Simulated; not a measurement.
# ThSi2: relaxation by PAW and LAPW

Where does ThSi2 settle (cell and atoms relaxed from the given volume), by PAW and LAPW? Both runs start alike, so that frozen cores can be judged against all electrons.

Method: DFT r²SCAN, scalar-relativistic.

1 further run of the same task is left out (it didn't finish).

## 1. The starting structure

The structure is hexagonal, space group P6/mmm (No. 191). Conventional cell: a = 3.985 Å, b = 3.985 Å, c = 4.220 Å, α = 90.00°, β = 90.00°, γ = 120.00°. Around Th (site symmetry 6/mmm) lie 12 Si at 3.12 Å. Around Si (site symmetry -6m2) lie 3 Si at 2.30 Å and 6 Th at 3.12 Å.

Structure file:

```
Th Si
1.0
     3.98500    0.00000    0.00000
    -1.99250    3.45111    0.00000
     0.00000    0.00000    4.22000
Th Si
1 2
Direct
  0.00000 0.00000 0.00000
  0.33333 0.66667 0.50000
  0.66667 0.33333 0.50000
```

The cell comes from a crystallographic database entry that wasn't checked; take it as a given geometry, which may be far from equilibrium.

Atoms are numbered in the order of the input: Th1, Si2, Si3.

## 2. Frozen-core PAW

File input.yaml:

```yaml
crystal:
  lattice:
    - [3.985, 0.0, 0.0]
    - [-1.9925, 3.4511112341, 0.0]
    - [0.0, 0.0, 4.22]
  atoms:
    - { symbol: Th, position: [0.0, 0.0, 0.0] }
    - { symbol: Si, position: [0.3333333333, 0.6666666667, 0.5] }
    - { symbol: Si, position: [0.6666666667, 0.3333333333, 0.5] }
kpoints:
  mp_grid: { grid: [10, 10, 8] }
scf:
  occupations: { method: fermi_dirac, width: 0.05 }
hamiltonian:
  xc: r2scan
  pseudopotentials: { kind: paw }
output:
  forces: true
  stress: true
  efg: { contact_densities: true }
relax:
  f_tol: 0.005
  max_steps: 80
  cell: {}
```

Launch:

```bash
> dft run input.yaml --threads 1 --pin off --max-ram 3072MiB --backend cpu --events-out ev --progress --plain --runs-dir out
```

The program printed (excerpt; [...] marks lines left out):

```text
Th: output.efg is read without spin–orbit coupling, which moves field gradients at and beside such atoms by some per cent and up to a factor of two; PAW files take it under magnetization.noncollinear and magnetization.spin_orbit
[...]
Pseudopotentials: kind: paw
Pseudopotential: Th, paw, valence charge 12, recommended cutoff 500 eV (meta_gga)
Pseudopotential: Si, paw, valence charge 4, recommended cutoff 500 eV (meta_gga)
Functional definition: r2SCAN
[...]
Crystal: 3 atoms, lattice volume = 58.036 Å³
Basis set: ecut = 500 eV, 1461 PW (Γ), exchange–correlation on 120×120×128 points (64 copies of the dense FFT grid, shifted against one another)
Bands: 14, of which v1, the nominal top of the filled ones, is band 10 counted from 1 (9 counted from 0)
Symmetry: 24 space group operations
Space group: P6/mmm (ITA 191), of the structure as read, at distance tolerance 3.9e-5 Å
k-points: 70 of 800
[...]
SCF iter   1: F=—  HF=-14524.411416 eV  |F-HF|=—  |Δ(HF+E_count)|=         —  Δρ=7.26e-3  dr2=4.77e-2  dr2_τ=2.56e-2  ethr=1.77e-3  ⟨swp⟩=5.3  Hψ=12811  notcnv=0  defer=2
[...]
relax step   1: F+E_penalty+E_count = -14524.48798998 eV  Δ(F+E_penalty+E_count) = +0.000e0 eV  max|allowed force component| = 3.084e-17 eV/Å  Δτ_max = 0.0000 Å  P = +6.910 GPa  Ω = 58.036 Å³  (8 SCF iters, dr2 threshold 1.00e-7 eV, accepted)
[...]
relax step   2: F+E_penalty+E_count = -14524.52844122 eV  Δ(F+E_penalty+E_count) = -4.045e-2 eV  max|allowed force component| = 1.542e-16 eV/Å  Δτ_max = 0.0000 Å  P = -2.346 GPa  Ω = 62.497 Å³  energy of the carried Pulay correction = -8.997e-4 eV  (7 SCF iters, dr2 threshold 3.00e-7 eV, accepted)
[...]
relax step   3: F+E_penalty+E_count = -14524.57411390 eV  Δ(F+E_penalty+E_count) = -4.567e-2 eV  max|allowed force component| = 4.749e-16 eV/Å  Δτ_max = 0.0000 Å  P = -0.035 GPa  Ω = 61.237 Å³  energy of the carried Pulay correction = -6.301e-4 eV  (6 SCF iters, dr2 threshold 3.00e-7 eV, accepted)
[...]
```

## 3. The output, continued: cell and atoms relaxed from 1.0 times the given volume

The log, continued (excerpt; [...] marks lines left out):

```text
SCF iter   1: F=—  HF=-14524.574634 eV  |F-HF|=—  |Δ(HF+E_count)|=         —  Δρ=4.35e-4  dr2=2.03e-4  dr2_τ=6.94e-5  ethr=9.84e-7  ⟨swp⟩=2.0  Hψ=7783  notcnv=0
[...]
relax step   4: F+E_penalty+E_count = -14524.57484940 eV  Δ(F+E_penalty+E_count) = -7.355e-4 eV  max|allowed force component| = 6.785e-16 eV/Å  Δτ_max = 0.0000 Å  P = +0.061 GPa  Ω = 61.195 Å³  energy of the carried Pulay correction = -6.181e-4 eV  (5 SCF iters, dr2 threshold 3.00e-7 eV, accepted)
[...]
relax step   5: F+E_penalty+E_count = -14524.57484945 eV  Δ(F+E_penalty+E_count) = -5.425e-8 eV  max|allowed force component| = 9.869e-17 eV/Å  Δτ_max = 0.0000 Å  P = -0.000 GPa  Ω = 61.228 Å³  energy of the carried Pulay correction = -6.245e-4 eV  (4 SCF iters, dr2 threshold 1.05e-8 eV, accepted)
[...]
  atom   2  Si V_zz =    -2.853269   η = 0.0000   by run symmetry: allowed
            electrostatic potential = -1366.953962 V   contact ρ = 12789.189755 e/Å³
  atom   3  Si V_zz =    -2.853269   η = 0.0000   by run symmetry: allowed
            electrostatic potential = -1366.953962 V   contact ρ = 12789.189755 e/Å³
--- Relaxed structure (5 steps of the walk, 5 accepted, 1 SCFs on fresh bases) ---
  F+E_penalty+E_count = -14524.57552194 eV   max|allowed force component| = 1.110e-16 eV/Å   (the final SCF, on the basis selected at the relaxed cell)
  cell:  # Å, volume = 61.2276 Å³
    - [4.1117590669035735, -6.343352974800044e-33, 2.6430637395000177e-34]
    - [-2.0558795334517868, 3.560887806179494, 6.813084296999388e-35]
    - [2.7989282260123845e-34, 2.4490621977608363e-34, 4.181784138922338]
  atoms:
    - { symbol: Th, position: [-3.893900468758265e-35, 2.604283798512717e-34, -1.5442672768404087e-84] }
    - { symbol: Si, position: [0.3333333333333334, 0.6666666666666669, 0.5] }
    - { symbol: Si, position: [0.6666666666666666, 0.3333333333333334, 0.5] }
```

Wall time 33 s (1 thread of Intel Xeon 6975P-C (Granite Rapids), shared host).

Step by step:

| step | energy from step 1 (eV/cell) | largest force component (eV/Å) | pressure (GPa) | volume (Å³) |
| --- | --- | --- | --- | --- |
| 1 | 0.0000 | 0.0000 | 6.91 | 58.04 |
| 2 | -0.0405 | 0.0000 | -2.35 | 62.50 |
| 3 | -0.0861 | 0.0000 | -0.04 | 61.24 |
| 4 | -0.0869 | 0.0000 | 0.06 | 61.20 |
| 5 | -0.0869 | 0.0000 | 0.00 | 61.23 |
| 6 | -0.0875 | 0.0000 | 0.00 | 61.23 |

Step 1 is the start. Step 6 repeats the geometry before on a plane-wave basis chosen anew for that cell, so the energy can jump there without any move; the table keeps such jumps.

| input's cell | before | after | change |
| --- | --- | --- | --- |
| a (Å) | 3.985 | 4.112 | +3.2 % |
| b (Å) | 3.985 | 4.112 | +3.2 % |
| c (Å) | 4.220 | 4.182 | -0.9 % |
| volume (Å³/atom) | 19.35 | 20.41 | +5.5 % |

## 4. Full-potential LAPW

Changes to input.yaml since step 2:

```diff
@@ -15,3 +15,3 @@
   xc: r2scan
-  pseudopotentials: { kind: paw }
+  pseudopotentials: { kind: all_electron, lapw: { basis_error: 0.001 } }
 output:
@@ -19,3 +19,2 @@
   stress: true
-  efg: { contact_densities: true }
 relax:
```

Launch:

```bash
> dft run input.yaml --threads 1 --pin off --max-ram 3072MiB --backend cpu --events-out ev --progress --plain --runs-dir out
```

The program printed (excerpt; [...] marks lines left out):

```text
[...]
LAPW: plane waves up to 8.216 Å⁻¹, error target 1.0e-3 eV per atom; small_component_spin mean_spin; Si in spheres of 1.116 Å, 12 of its electrons in bands, Dirac shells []; Th in spheres of 1.369 Å, 44 of its electrons in bands, Dirac shells []
[...]
Pseudopotentials: kind: all_electron
Pseudopotential: Th, LAPW, valence charge 44, Koelling and Harmon's equation, gaussian nucleus
Pseudopotential: Si, LAPW, valence charge 12, Koelling and Harmon's equation, gaussian nucleus
[... 1 set-up line as earlier in the session ...]
[...]
Crystal: 3 atoms, lattice volume = 58.036 Å³
Basis set: ecut = 257.16010169758033 eV, 551 PW (Γ), exchange–correlation at level 3
Bands: 41, of which v1, the nominal top of the filled ones, is band 34 counted from 1 (33 counted from 0)
[... 2 set-up lines as earlier in the session ...]
k-points: 70 of 800
[...]
SCF iter   1: F=—  HF=-735183.111788 eV  |F-HF|=—  |Δ(HF+E_count)|=         —  Δρ=2.13e-2  dr2=4.90e-1  dr2_τ=5.55e0  ethr=7.18e-4  ⟨swp⟩=2.2  Hψ=18236  notcnv=0
[...]
the basis was enlarged: its passes take 1.3 MiB over the memory plan, 1 of 1 planned eigensolver slots
[...]
relax step   1: F+E_penalty+E_count = -735183.31267124 eV  Δ(F+E_penalty+E_count) = +0.000e0 eV  max|allowed force component| = 1.349e-18 eV/Å  Δτ_max = 0.0000 Å  P = +6.939 GPa  Ω = 58.036 Å³  (10 SCF iters, accepted)
[...]
relax step   2: F+E_penalty+E_count = -735183.35372975 eV  Δ(F+E_penalty+E_count) = -4.106e-2 eV  max|allowed force component| = 1.446e-17 eV/Å  Δτ_max = 0.0000 Å  P = -2.374 GPa  Ω = 62.529 Å³  (8 SCF iters, accepted)
[...]
relax step   3: F+E_penalty+E_count = -735183.39991057 eV  Δ(F+E_penalty+E_count) = -4.618e-2 eV  max|allowed force component| = 1.349e-18 eV/Å  Δτ_max = 0.0000 Å  P = -0.039 GPa  Ω = 61.256 Å³  (8 SCF iters, accepted)
[...]
```

## 5. More of the same log: cell and atoms relaxed from 1.0 times the given volume, LAPW in place of PAW files

The log, continued (excerpt; [...] marks lines left out):

```text
Basis set: ecut = 248.185490466937 eV, 551 PW (Γ), exchange–correlation at level 3
[...]
SCF iter   1: F=—  HF=-735183.400662 eV  |F-HF|=—  |Δ(HF+E_count)|=         —  Δρ=3.54e-4  dr2=1.14e-4  dr2_τ=1.28e-5  ethr=1.84e-7  ⟨swp⟩=4.3  Hψ=16652  notcnv=0
[...]
relax step   4: F+E_penalty+E_count = -735183.40063204 eV  Δ(F+E_penalty+E_count) = -7.215e-4 eV  max|allowed force component| = 3.759e-18 eV/Å  Δτ_max = 0.0000 Å  P = +0.061 GPa  Ω = 61.213 Å³  (7 SCF iters, accepted)
[...]
relax step   5: F+E_penalty+E_count = -735183.40063845 eV  Δ(F+E_penalty+E_count) = -6.419e-6 eV  max|allowed force component| = 5.108e-18 eV/Å  Δτ_max = 0.0000 Å  P = -0.000 GPa  Ω = 61.245 Å³  (3 SCF iters, accepted)
[...]
  atom   3  Si     0.00000000    -0.00000000    -0.00000000
[...]
--- Stress (GPa, compression-positive) ---
        0.001849       0.000000       0.000000
        0.000000       0.001849      -0.000000
        0.000000      -0.000000      -0.004659
  P = ⅓ Tr σ = -0.0003 GPa (-0.003 kbar)
--- Relaxed structure (5 steps of the walk, 5 accepted, 1 SCFs on fresh bases) ---
  F+E_penalty+E_count = -735183.40065434 eV   max|allowed force component| = 5.782e-18 eV/Å   (the final SCF, on the basis selected at the relaxed cell)
  cell:  # Å, volume = 61.2452 Å³
    - [4.112019937682932, -3.171676487400022e-33, 8.589957153375059e-34]
    - [-2.056009968841466, 3.561113726901524, -6.011698833358913e-34]
    - [9.09651673454025e-34, -2.0991961695092887e-34, 4.182450262074437]
  atoms:
    - { symbol: Th, position: [-4.509436949260635e-34, -2.5191456144374544e-34, -8.236092143148846e-84] }
    - { symbol: Si, position: [0.33333333333333337, 0.6666666666666667, 0.5] }
    - { symbol: Si, position: [0.6666666666666665, 0.33333333333333337, 0.5] }
```

It took 87 s on 1 thread of Intel Xeon 6975P-C (Granite Rapids), shared host.

Relaxation path:

| step | energy from step 1 (eV/cell) | largest force component (eV/Å) | pressure (GPa) | volume (Å³) |
| --- | --- | --- | --- | --- |
| 1 | 0.0000 | 0.0000 | 6.94 | 58.04 |
| 2 | -0.0411 | 0.0000 | -2.37 | 62.53 |
| 3 | -0.0872 | 0.0000 | -0.04 | 61.26 |
| 4 | -0.0880 | 0.0000 | 0.06 | 61.21 |
| 5 | -0.0880 | 0.0000 | 0.00 | 61.25 |
| 6 | -0.0880 | 0.0000 | 0.00 | 61.25 |

Step 1 is the start. Step 6 repeats the geometry before on a plane-wave basis chosen anew for that cell, so the energy can jump there without any move; the table keeps such jumps.

| input's cell | before | after | change |
| --- | --- | --- | --- |
| a (Å) | 3.985 | 4.112 | +3.2 % |
| b (Å) | 3.985 | 4.112 | +3.2 % |
| c (Å) | 4.220 | 4.182 | -0.9 % |
| volume (Å³/atom) | 19.35 | 20.42 | +5.5 % |

## 6. Outcome

| quantity | value |
| --- | --- |
| PAW: cell | a = 4.112 Å, b = 4.112 Å, c = 4.182 Å, α = 90.00°, β = 90.00°, γ = 120.00° |
| PAW: volume | 20.409 Å³/atom |
| PAW: energy gained | 29.0 meV/atom |
| PAW: accepted moves | 4 |
| PAW: space group | P6/mmm → P6/mmm |
| LAPW: cell | a = 4.112 Å, b = 4.112 Å, c = 4.182 Å, α = 90.00°, β = 90.00°, γ = 120.00° |
| LAPW: volume | 20.415 Å³/atom |
| LAPW: energy gained | 29.3 meV/atom |
| LAPW: accepted moves | 4 |
| LAPW: space group | P6/mmm → P6/mmm |

What this shows: By PAW the volume changes by +5.5 % in 4 moves, and the energy falls by 29.0 meV/atom. PAW's final volume lies -0.03 % from LAPW's, and its energy gain differs from LAPW's by -0.4 meV/atom. LAPW took about 2.6 times as long as PAW (87 s against 33 s, on a shared host and with the outputs that each input asks for).
